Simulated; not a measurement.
**What a change of settings does to a run on Li**

The structure is an experimental refinement, used without relaxation. The listed cell was then made from it by scaling, straining or moving an atom.

First run: DFT, PBE, PAW with the program's default frozen-core files, scalar-relativistic.

Command: `dft run input.yaml --threads 1 --pin off --max-ram 2048MiB --backend cpu --events-out ev --progress --plain --runs-dir out` The run took 3 s on 1 thread of Arm Neoverse V1, on a shared host, peak memory 0.3 GiB.

```yaml
crystal:
  lattice:
    - [-1.68, 1.75, 1.75]
    - [1.75, -1.68, 1.75]
    - [1.75, 1.75, -1.68]
  atoms:
    - { symbol: Li, position: [0.0, 0.0, 0.0] }
kpoints:
  mp_grid: { grid: [13, 13, 13] }
scf:
  occupations: { method: fermi_dirac, width: 0.05 }
hamiltonian:
  xc: pbe
  pseudopotentials: { kind: paw }
output:
  forces: true
  stress: true
  eigenvalues: true
  efg: { contact_densities: true }
```

Result: converged; pressure -0.72 GPa; 6 SCF iterations.

The input is then changed:

```diff
@@ -7,7 +7,7 @@
     - { symbol: Li, position: [0.0, 0.0, 0.0] }
 kpoints:
-  mp_grid: { grid: [13, 13, 13] }
+  mp_grid: { grid: [9, 9, 9] }
 scf:
-  occupations: { method: fermi_dirac, width: 0.05 }
+  occupations: { method: cold, width: 0.001 }
 hamiltonian:
   xc: pbe
```

(1) What does the second run give?

## Answers

(1) It converged; energy at zero smearing -1.2 meV/atom from the first run; pressure -0.68 GPa; 3 SCF iterations.
